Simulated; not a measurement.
# AlRh (Pm-3m): relaxation of cell and atoms with BLYP+D3(BJ)

Aim: the relaxation of cell and atoms of AlRh with BLYP+D3(BJ).

Everything below comes from runs of the program. Logs are shortened: lines on timing, memory, paths and dates and some standing lists are left out, and cuts for length are marked.

### 1 Starting point

The structure is cubic, space group Pm-3m (No. 221). Conventional cell: a = 2.977 Å, b = 2.977 Å, c = 2.977 Å, α = 90.00°, β = 90.00°, γ = 90.00°. Around Rh (site symmetry m-3m) lie 8 Al at 2.58 Å. Al (site symmetry m-3m) has 8 Rh at 2.58 Å as nearest neighbours.

The cell comes from a database or a generator and needn't be the stable form of this composition.

### 2 Relaxation of cell and atoms, BLYP+D3(BJ)

input.yaml

```yaml
crystal:
  lattice:
    - [2.97732247, 0.0, 0.0]
    - [0.0, 2.97732247, 0.0]
    - [0.0, 0.0, 2.97732247]
  atoms:
    - { symbol: Rh, position: [0.5, 0.5, 0.5] }
    - { symbol: Al, position: [0.0, 0.0, 0.0] }
hamiltonian:
  xc: blyp
  pseudopotentials: { kind: paw }
  dispersion: d3bj
kpoints:
  mp_grid: { grid: [9, 9, 9] }
scf:
  occupations: { method: fermi_dirac, width: 0.05 }
output:
  forces: true
  stress: true
  eigenvalues: true
relax:
  f_tol: 0.01
  max_steps: 40
  cell: { stress_tol: 0.05 }
```

Potentials or basis: built-in PAW.

Command:

```
> dft run input.yaml --threads 2 --pin off --max-ram 5632MiB --backend cpu --events-out ev --progress --plain --runs-dir out
```

Log:

```text
Warning: RAYON_NUM_THREADS=2 ignored (pool sized by the plan → 2); use --threads N
Engine: dft, aarch64-unknown-linux-gnu
Pseudopotentials: kind: paw
Pseudopotential: Rh, paw, valence charge 17, recommended cutoff 420 eV (normal), Rh.paw
Pseudopotential: Al, paw, valence charge 3, recommended cutoff 420 eV (normal), Al.paw
Functional definition: BLYP
  parameter beta = 0.0042
  parameter a = 0.04918
  parameter b = 0.132
  parameter c = 0.2533
  parameter d = 0.349
  exchange = b88_x(beta = beta)
  correlation = lyp_c(a = a, b = b, c = c, d = d)
Crystal: 2 atoms, lattice volume = 26.392 Å³
Basis set: ecut = 420 eV, 485 PW (Γ), exchange–correlation on 40×40×40 points (8 copies of the dense FFT grid, shifted against one another)
Bands: 14, of which v1, the nominal top of the filled ones, is band 10 counted from 1 (9 counted from 0)
Symmetry: 48 space group operations
Space group: Pm-3m (ITA 221), of the structure as read, at distance tolerance 3.0e-5 Å
k-points: 35 of 729
Non-local potential: Rh, projectors of the file, l = 0: 3, l = 1: 2, l = 2: 2, l = 3: 1
Non-local potential: Al, projectors of the file, l = 0: 2, l = 1: 2, l = 2: 1
PAW form: soft (Blöchl's): semilocal exchange-correlation on the pseudo side does not see the compensation charge
PAW frozen core: Rh, regenerated for the run's functional, and the local potential with it (the file was generated under x = pbe(κ = 0.804, μ = 0.2195149727645171), c = pbe(β = 0.06672455060314922))
PAW frozen core: Al, regenerated for the run's functional, and the local potential with it (the file was generated under x = pbe(κ = 0.804, μ = 0.2195149727645171), c = pbe(β = 0.06672455060314922))
PAW one-centre angular grid: Rh, 590 points (default); XC on 64 Gauss nodes
PAW one-centre angular grid: Al, 110 points (default); XC on 64 Gauss nodes
Initial density: superposition of atomic densities (neutral atoms: chi_scale 0, normalization atom), corrected by the library's trained network
Initial wavefunctions: pseudopotential atomic-orbital guess
Functional: x = b88, c = lyp
SCF iter   1: F=—  HF=-6962.193179 eV  |F-HF|=—  |Δ(HF+E_count)|=         —  Δρ=1.22e-2  dr2=5.14e-2  ethr=1.77e-3  ⟨swp⟩=5.2  Hψ=2473  notcnv=0
preconditioner: auto → none  [insulator: Δε(μ)=0.247 eV  Ē_g=9.394 eV  σ=0.050 eV  W_gap=0.81  n_scr=6 (ndim 8)  ℏωp=25.0 eV  f_vac=0.000  D(μ)=0.30/eV (n_scr^D=0)  ε∞_Penn≈8.1]
SCF iter   2: F=—  HF=-6962.185044 eV  |F-HF|=—  |Δ(HF+E_count)|=   8.14e-3  Δρ=3.32e-3  dr2=3.55e-3  ethr=2.57e-4  ⟨swp⟩=2.0  Hψ=895  notcnv=0  defer=1
SCF iter   3: F=—  HF=-6962.184770 eV  |F-HF|=—  |Δ(HF+E_count)|=   2.74e-4  Δρ=1.06e-3  dr2=3.29e-4  ethr=1.78e-5  ⟨swp⟩=1.0  Hψ=492  notcnv=0  defer=1
SCF iter   4: F=—  HF=-6962.184794 eV  |F-HF|=—  |Δ(HF+E_count)|=   2.44e-5  Δρ=1.01e-4  dr2=6.27e-7  ethr=1.65e-6  ⟨swp⟩=2.3  Hψ=671  notcnv=0  defer=1
SCF iter   5: F=—  HF=-6962.184820 eV  |F-HF|=—  |Δ(HF+E_count)|=   2.53e-5  Δρ=1.09e-5  dr2=4.06e-8  ethr=3.14e-9  ⟨swp⟩=2.0  Hψ=700  notcnv=0  defer=1
SCF iter   6: F=-6962.184820 eV  HF=-6962.184820 eV  |F-HF|=4.38e-10  |Δ(HF+E_count)|=   9.14e-9  Δρ=2.63e-6  dr2=1.43e-9  ethr=2.03e-10  ⟨swp⟩=2.1  Hψ=1610  notcnv=0
SCF 1 converged in 6 iterations: F = -6962.184820 eV  dr2 = 1.43e-9
relax step   1: F+E_penalty+E_count = -6962.18481971 eV  Δ(F+E_penalty+E_count) = +0.000e0 eV  max|allowed force component| = 9.532e-30 eV/Å  Δτ_max = 0.0000 Å  P = -4.387 GPa  Ω = 26.392 Å³  (6 SCF iters, dr2 threshold 1.00e-7 eV, accepted)
Crystal: 2 atoms, lattice volume = 25.754 Å³
Initial density: handed on by an earlier stage of this run
Initial wavefunctions: those handed on with the density
iter 1 solved again at ethr=1.87e-5 eV; its pass at ethr=3.10e-3 eV (dr2=3.74e-3 eV) is discarded
SCF iter   1: F=—  HF=-6962.193583 eV  |F-HF|=—  |Δ(HF+E_count)|=         —  Δρ=3.18e-3  dr2=3.23e-3  ethr=1.87e-5  ⟨swp⟩=1.0  Hψ=3105  notcnv=0
preconditioner: auto → none  [insulator: Δε(μ)=0.257 eV  Ē_g=9.542 eV  σ=0.050 eV  W_gap=0.80  n_scr=6 (ndim 8)  ℏωp=25.3 eV  f_vac=0.000  D(μ)=0.25/eV (n_scr^D=0)  ε∞_Penn≈8.1]
SCF iter   2: F=—  HF=-6962.192882 eV  |F-HF|=—  |Δ(HF+E_count)|=   7.01e-4  Δρ=9.82e-4  dr2=2.40e-4  ethr=1.61e-5  ⟨swp⟩=2.0  Hψ=637  notcnv=0
SCF iter   3: F=—  HF=-6962.192813 eV  |F-HF|=—  |Δ(HF+E_count)|=   6.93e-5  Δρ=2.22e-4  dr2=1.19e-5  ethr=1.20e-6  ⟨swp⟩=1.7  Hψ=598  notcnv=0
SCF iter   4: F=—  HF=-6962.192852 eV  |F-HF|=—  |Δ(HF+E_count)|=   3.87e-5  Δρ=2.95e-5  dr2=5.60e-8  ethr=5.95e-8  ⟨swp⟩=2.3  Hψ=670  notcnv=0
iter 5 did not close the SCF: its close was put off for the readings that it lacked (scf_convergence_deferred on its scf_iter line)
SCF iter   5: F=-6962.192852 eV  HF=-6962.192852 eV  |F-HF|=2.73e-10  |Δ(HF+E_count)|=   2.34e-7  Δρ=2.30e-6  dr2=1.34e-9  ethr=2.80e-10  ⟨swp⟩=2.0  Hψ=750  notcnv=0
SCF iter   6: F=-6962.192852 eV  HF=-6962.192852 eV  |F-HF|=1.82e-12  |Δ(HF+E_count)|=  5.03e-10  Δρ=4.45e-7  dr2=2.50e-11  ethr=6.72e-12  ⟨swp⟩=1.2  Hψ=1367  notcnv=0
SCF 2 converged in 6 iterations: F = -6962.192852 eV  dr2 = 2.50e-11
relax step   2: F+E_penalty+E_count = -6962.19285192 eV  Δ(F+E_penalty+E_count) = -8.032e-3 eV  max|allowed force component| = 3.392e-29 eV/Å  Δτ_max = 0.0000 Å  P = +0.655 GPa  Ω = 25.754 Å³  energy of the carried Pulay correction = +3.624e-4 eV  (6 SCF iters, dr2 threshold 2.00e-7 eV, accepted)
Crystal: 2 atoms, lattice volume = 25.835 Å³
iter 1 solved again at ethr=2.57e-7 eV; its pass at ethr=3.10e-3 eV (dr2=5.15e-5 eV) is discarded
SCF iter   1: F=—  HF=-6962.192942 eV  |F-HF|=—  |Δ(HF+E_count)|=         —  Δρ=4.08e-4  dr2=5.36e-5  ethr=2.57e-7  ⟨swp⟩=2.1  Hψ=2991  notcnv=0
preconditioner: auto → none  [insulator: Δε(μ)=0.257 eV  Ē_g=9.531 eV  σ=0.050 eV  W_gap=0.80  n_scr=6 (ndim 8)  ℏωp=25.3 eV  f_vac=0.000  D(μ)=0.26/eV (n_scr^D=0)  ε∞_Penn≈8.1]
SCF iter   2: F=—  HF=-6962.192965 eV  |F-HF|=—  |Δ(HF+E_count)|=   2.37e-5  Δρ=1.27e-4  dr2=4.04e-6  ethr=2.57e-7  ⟨swp⟩=2.0  Hψ=632  notcnv=0
SCF iter   3: F=—  HF=-6962.192964 eV  |F-HF|=—  |Δ(HF+E_count)|=   1.18e-6  Δρ=2.89e-5  dr2=2.12e-7  ethr=2.02e-8  ⟨swp⟩=1.6  Hψ=588  notcnv=0
iter 4 did not close the SCF: its close was put off for the readings that it lacked (scf_convergence_deferred on its scf_iter line)
SCF iter   4: F=-6962.192964 eV  HF=-6962.192964 eV  |F-HF|=3.52e-9  |Δ(HF+E_count)|=   1.90e-8  Δρ=3.90e-6  dr2=9.87e-10  ethr=1.06e-9  ⟨swp⟩=2.3  Hψ=659  notcnv=0
iter 5 did not close the SCF: its close was put off for the readings that it lacked (scf_convergence_deferred on its scf_iter line)
SCF iter   5: F=-6962.192964 eV  HF=-6962.192964 eV  |F-HF|=3.64e-12  |Δ(HF+E_count)|=   4.08e-9  Δρ=3.51e-7  dr2=2.40e-11  ethr=4.94e-12  ⟨swp⟩=2.0  Hψ=709  notcnv=0
SCF iter   6: F=-6962.192964 eV  HF=-6962.192964 eV  |F-HF|=0.00e0  |Δ(HF+E_count)|=  1.27e-11  Δρ=4.57e-8  dr2=2.23e-13  ethr=1.00e-12  ⟨swp⟩=1.0  Hψ=1120  notcnv=0
SCF 3 converged in 6 iterations: F = -6962.192964 eV  dr2 = 2.23e-13
relax step   3: F+E_penalty+E_count = -6962.19296430 eV  Δ(F+E_penalty+E_count) = -1.124e-4 eV  max|allowed force component| = 1.709e-29 eV/Å  Δτ_max = 0.0000 Å  P = -0.026 GPa  Ω = 25.835 Å³  energy of the carried Pulay correction = +3.158e-4 eV  (6 SCF iters, dr2 threshold 2.00e-7 eV, accepted)
Initial wavefunctions: pseudopotential atomic-orbital guess (no wavefunctions were taken with the density)
iter 1 solved again at ethr=1.30e-8 eV; its pass at ethr=3.10e-3 eV (dr2=2.60e-6 eV) is discarded
SCF iter   1: F=—  HF=-6962.192634 eV  |F-HF|=—  |Δ(HF+E_count)|=         —  Δρ=3.33e-5  dr2=4.14e-8  ethr=1.30e-8  ⟨swp⟩=3.0  Hψ=3909  notcnv=0
preconditioner: auto → none  [insulator: Δε(μ)=0.257 eV  Ē_g=9.529 eV  σ=0.050 eV  W_gap=0.80  n_scr=6 (ndim 8)  ℏωp=25.3 eV  f_vac=0.000  D(μ)=0.26/eV (n_scr^D=0)  ε∞_Penn≈8.1]
SCF iter   2: F=—  HF=-6962.192669 eV  |F-HF|=—  |Δ(HF+E_count)|=   3.55e-5  Δρ=1.58e-5  dr2=6.99e-9  ethr=2.07e-10  ⟨swp⟩=2.5  Hψ=832  notcnv=0
SCF iter   3: F=—  HF=-6962.192669 eV  |F-HF|=—  |Δ(HF+E_count)|=   6.95e-8  Δρ=3.00e-6  dr2=2.50e-10  ethr=3.49e-11  ⟨swp⟩=2.0  Hψ=730  notcnv=0
iter 4 did not close the SCF: its close was put off for the readings that it lacked (scf_convergence_deferred on its scf_iter line)
SCF iter   4: F=-6962.192669 eV  HF=-6962.192669 eV  |F-HF|=9.19e-11  |Δ(HF+E_count)|=   3.84e-9  Δρ=4.25e-7  dr2=9.46e-12  ethr=1.25e-12  ⟨swp⟩=2.0  Hψ=842  notcnv=0
iter 5 did not close the SCF: its close was put off for the readings that it lacked (scf_convergence_deferred on its scf_iter line)
SCF iter   5: F=-6962.192669 eV  HF=-6962.192669 eV  |F-HF|=1.82e-12  |Δ(HF+E_count)|=  1.00e-10  Δρ=4.10e-8  dr2=3.34e-13  ethr=1.00e-12  ⟨swp⟩=2.1  Hψ=577  notcnv=0
iter 6 did not close the SCF: its close was put off for the readings that it lacked (scf_convergence_deferred on its scf_iter line)
SCF iter   6: F=-6962.192669 eV  HF=-6962.192669 eV  |F-HF|=9.09e-13  |Δ(HF+E_count)|=  9.09e-13  Δρ=1.01e-8  dr2=1.47e-14  ethr=1.00e-12  ⟨swp⟩=1.0  Hψ=490  notcnv=0
iter 7 did not close the SCF: its close was put off for the readings that it lacked (scf_convergence_deferred on its scf_iter line)
SCF iter   7: F=-6962.192669 eV  HF=-6962.192669 eV  |F-HF|=0.00e0  |Δ(HF+E_count)|=    0.00e0  Δρ=1.59e-9  dr2=1.72e-16  ethr=1.00e-12  ⟨swp⟩=1.0  Hψ=490  notcnv=0
SCF iter   8: F=-6962.192669 eV  HF=-6962.192669 eV  |F-HF|=9.09e-13  |Δ(HF+E_count)|=  9.09e-13  Δρ=3.33e-10  dr2=8.33e-18  ethr=1.00e-12  ⟨swp⟩=2.0  Hψ=1237  notcnv=0
SCF 4 converged in 8 iterations: F = -6962.192669 eV  dr2 = 8.33e-18
relax step   4: F+E_penalty+E_count = -6962.19266906 eV  Δ(F+E_penalty+E_count) = +2.952e-4 eV  max|allowed force component| = 1.643e-29 eV/Å  Δτ_max = 0.0000 Å  P = -0.034 GPa  Ω = 25.835 Å³  stress off target by 3.45e-2 GPa  SCF on the basis re-selected at this cell (its energy is not comparable with the rows above)  (8 SCF iters)
basis re-selected at this cell: Δ(F+E_penalty+E_count) = +2.952e-4 eV, ΔP = -0.009 GPa vs the last step (what re-selecting the basis moved, of the pressure what is left beyond the Pulay correction that the steps carried, after the strain that the cell walked since its last selection, with what the two solves' SCF thresholds leave and, on support functions, any second-order correction that the steps lacked; it is no measure of the basis error at this ecutwfc). This SCF's stress stands 3.45e-2 GPa from its target on what of the cell is left free (relax.cell.stress_tol is 5.00e-2 GPa) and its largest allowed force component is 1.64e-29 eV/Å (relax.f_tol is 1.00e-2 eV/Å): within both
SCF converged after 8 iterations
Free energy (F): -6962.192669 eV
Harris-Foulkes:  -6962.192669 eV  (|F-HF|=9.09e-13)
Internal energy: -6962.190282 eV  (E = F + TS)
E sigma→0 (E₀):  -6962.191475 eV
Entropy (-TS):   -0.002387 eV (-1.194 meV/atom)
Fermi energy:    18.046928 eV
--- Per-component energies (eV) ---
  E_band       = -126.508246
  E_kinetic    = 605.441645
  E_local      = -2152.346335  (includes V_loc(G=0)·N_el)
  E_nonlocal   = 365.421884
  E_hartree    = 818.210650
  E_xc         = -260.480269
  E_vxc        = -305.736858  (∫ρ·V_xc dr)
  E_paw        = -4077.537995  (= ΣΔE_a)
  E_vpaw       = -275.710714  (= ΣTr[D̂ρ^β])
  E_aug_tail   = 0.000831  (compensation charges beyond the density's cutoff)
  E_ewald      = -2258.456912
  E_disp       = -2.543921  (pairwise vdW)
  E_core_change = 0.100139  (= ΣΔE_core)
  E_smearing   = -0.002387  (= −TS)
  E_closure    = 0.000000  (closes the sum)
  Σ components = -6962.192669   (vs F -6962.192669, Δ=0.00e0)
--- Forces (eV/Å), atoms counted from 1 ---
  atom   1  Rh    -0.00000000     0.00000000     0.00000000
  atom   2  Al    -0.00000000    -0.00000000    -0.00000000
  max |Σ_I F_I| component: 3.44e-29 eV/Å
--- Stress (GPa, compression-positive) ---
       -0.034464      -0.000000      -0.000000
       -0.000000      -0.034464      -0.000000
       -0.000000      -0.000000      -0.034464
  P = ⅓ Tr σ = -0.0345 GPa (-0.345 kbar)
--- Band table (eV; the first three rows and the last of 35) ---
  k-point 0: bands = ["-60.7936", "-28.6646", "-28.6646", "-28.6646", "7.1671", "13.0081", "13.0081", "16.2833", "16.2833", "16.2833", "23.2228", "23.2228", "23.2228", "27.8873"]
  k-point 1: bands = ["-60.7922", "-28.6836", "-28.6630", "-28.6630", "7.4047", "13.0814", "13.0912", "16.0541", "16.0541", "16.3082", "22.0519", "23.6432", "23.6432", "27.4774"]
  k-point 2: bands = ["-60.7888", "-28.7315", "-28.6591", "-28.6591", "8.0930", "13.1984", "13.2758", "15.5491", "15.5491", "16.3720", "20.1760", "24.7229", "24.7229", "26.5285"]
  k-point 34: bands = ["-60.7608", "-28.7863", "-28.7860", "-28.7860", "11.9633", "12.1653", "12.1653", "17.2942", "17.2942", "19.8370", "20.2407", "21.2647", "21.2647", "25.2734"]
--- Relaxed structure (3 steps of the walk, 3 accepted, 1 SCFs on fresh bases) ---
  F+E_penalty+E_count = -6962.19266906 eV   max|allowed force component| = 1.643e-29 eV/Å   (the final SCF, on the basis selected at the relaxed cell)
  cell:  # Å, volume = 25.8350 Å³
    - [2.9562144117603704, -1.9359608295142526e-34, 1.6049416203226964e-34]
    - [-4.503867422030567e-34, 2.9562144117603704, -3.209883240645393e-35]
    - [1.6049416203226964e-34, -3.209883240645393e-35, 2.9562144117603704]
  atoms:
    - { symbol: Rh, position: [0.49999999999999994, 0.49999999999999994, 0.49999999999999994] }
    - { symbol: Al, position: [1.751929902992648e-35, 3.0321863705566215e-36, 1.2256699728081108e-48] }
```

It took 2.5 s on 2 threads of Arm Neoverse V1, shared host; peak memory 0.28 GiB.

What came out:

```yaml
Free_energy: -6962.1927 eV
Relaxed_volume: 12.92 Å³/atom
Relaxed_cell: a = 2.956 Å, b = 2.956 Å, c = 2.956 Å, α = 90.00°, β = 90.00°, γ = 90.00°
Space_group_after_relaxing_to_0.05_Å: Pm-3m (No. 221)
Energy_gained_by_relaxing: 3.9 meV/atom
Ionic_steps: 4
Pressure_after_relaxing: 0.0 GPa
Band_gap_on_the_k_mesh: none (metal or under the smearing width)
```

The path:
```csv
step,energy change (eV),largest force (eV/Å),volume (Å³)
1,0.0000,0.0000,26.39
2,-0.0080,0.0000,25.75
3,-0.0081,0.0000,25.83
4,-0.0078,0.0000,25.83
```

Final structure:
```xyz
2
Lattice="2.9562 0.0000 0.0000 0.0000 2.9562 0.0000 0.0000 0.0000 2.9562" Properties=species:S:1:pos:R:3 pbc="T T T"
Rh    1.4781    1.4781    1.4781
Al    0.0000    0.0000    0.0000
```

Caveat: the plane-wave basis is chosen anew once the cell has moved, so the energies of steps on either side of that aren't comparable; pairwise dispersion overbinds metals, which lowers pressure and volume; the PAW data sets come from PBE, with cores solved anew for the run's functional, which leaves a small shift of forces and pressure.
